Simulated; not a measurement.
**KMgH3: the band gap up the ladder of functionals**

An exercise on one series of results from a longer session: the logs are not shown, and one member is left open.

Program: an electronic-structure code. PAW datasets, plane waves. Computed at 0 K without zero-point motion; spin polarisation is off.

**Starting point**

The cell was relaxed beforehand with r2SCAN.

The symmetry is Pm-3m (No. 221, cubic); a = 3.992 Å in the conventional setting, 12.72 Å³ an atom. K has 12 H at 2.82 Å; Mg has 6 H at 2.00 Å; H has 2 Mg at 2.00 Å and 4 K at 2.82 Å.

Structure file:

```xyz
5
Lattice="3.9920 0.0000 0.0000 0.0000 3.9920 0.0000 0.0000 0.0000 3.9920" Properties=species:S:1:pos:R:3 pbc="T T T"
K     0.0000    0.0000    0.0000
Mg    1.9960    1.9960    1.9960
H     0.0000    1.9960    1.9960
H     1.9960    0.0000    1.9960
H     1.9960    1.9960    0.0000
```

The first run:

input.yaml

```yaml
crystal:
  lattice:
    - [3.9919940768, 0.0, 0.0]
    - [0.0, 3.9919940768, 0.0]
    - [0.0, 0.0, 3.9919940768]
  atoms:
    - { symbol: K, position: [0.0, 0.0, 0.0] }
    - { symbol: Mg, position: [0.5, 0.5, 0.5] }
    - { symbol: H, position: [0.0, 0.5, 0.5] }
    - { symbol: H, position: [0.5, 0.0, 0.5] }
    - { symbol: H, position: [0.5, 0.5, 0.0] }
kpoints:
  mp_grid: { grid: [6, 6, 6] }
  band_path:
    path:
      - [[0.0, 0.0, 0.0], [4.522435266766e-51, 0.5, 1.60816032233e-35], [0.5, 0.5, 8.040801611648e-35], [0.0, 0.0, 0.0], [0.5, 0.5, 0.5], [4.522435266766e-51, 0.5, 1.60816032233e-35]]
      - [[0.5, 0.5, 0.5], [0.5, 0.5, 8.040801611648e-35]]
    npoints: 10
hamiltonian:
  xc: pbe
scf:
  occupations: { method: fermi_dirac, width: 0.02 }
  n_extra_bands: 5
output:
  forces: true
  stress: true
  eigenvalues: true
```

Launch:

```bash
$ dft run input.yaml --threads 2 --pin off --max-ram 20275MiB --backend cpu --events-out ev --progress --plain --runs-dir out
```

Steps of the session up to this table: PBE band path; r2SCAN; HSE06 at the same geometry; Single point with PBE0; LDA; Single point with DDH-PBE0; r2SCAN0.

One table of the session follows, with a row left open; its other results are not shown here.

```
   level  gap (eV)
     PBE      2.54
  r2SCAN      3.20
   HSE06         ?
    PBE0      4.28
     LDA      2.14
DDH-PBE0      4.51
 r2SCAN0      4.74
```

Estimate the missing values for HSE06.

As computed: gap (eV): 3.56. In the column «gap (eV)» it lies between r2SCAN (3.20) and PBE0 (4.28).

Meshes: PBE 6×6×6, r2SCAN 6×6×6, HSE06 4×4×4, PBE0 4×4×4, LDA 6×6×6, DDH-PBE0 4×4×4, r2SCAN0 4×4×4

LDA gives the least gap, 2.14 eV, and r2SCAN0 the largest, 4.74 eV. Against HSE06, PBE is short by 1.02 eV, at 71 % of it, and r2SCAN 90 %. PBE0 lies 0.72 eV above HSE06, which differs from it by screening the long-range exchange.

Limits of these values: Warnings in the runs' records: stress exchange threshold loose, stress scf threshold loose.

Cost: 7 timed runs behind this (inputs of 5 atoms) took 0.75 to 13 s of wall time each (median 7.4 s), on 2 threads of AMD EPYC 7R13 (Zen 3), plus one NVIDIA H100 GPU for 4 of the runs. For example: LDA single point, 0.75 s on 2 threads; PBE band structure, 1.2 s on 2 threads; r2SCAN single point, 1.5 s on 2 threads; PBE0 single point, 7.4 s on one NVIDIA H100 GPU, with 2 threads; HSE06 single point, 8.6 s on one NVIDIA H100 GPU, with 2 threads; r2SCAN0 single point, 13 s on one NVIDIA H100 GPU, with 2 threads. The times give a sense of scale, and aren't a controlled comparison. The hosts were shared, and the program was a development build.
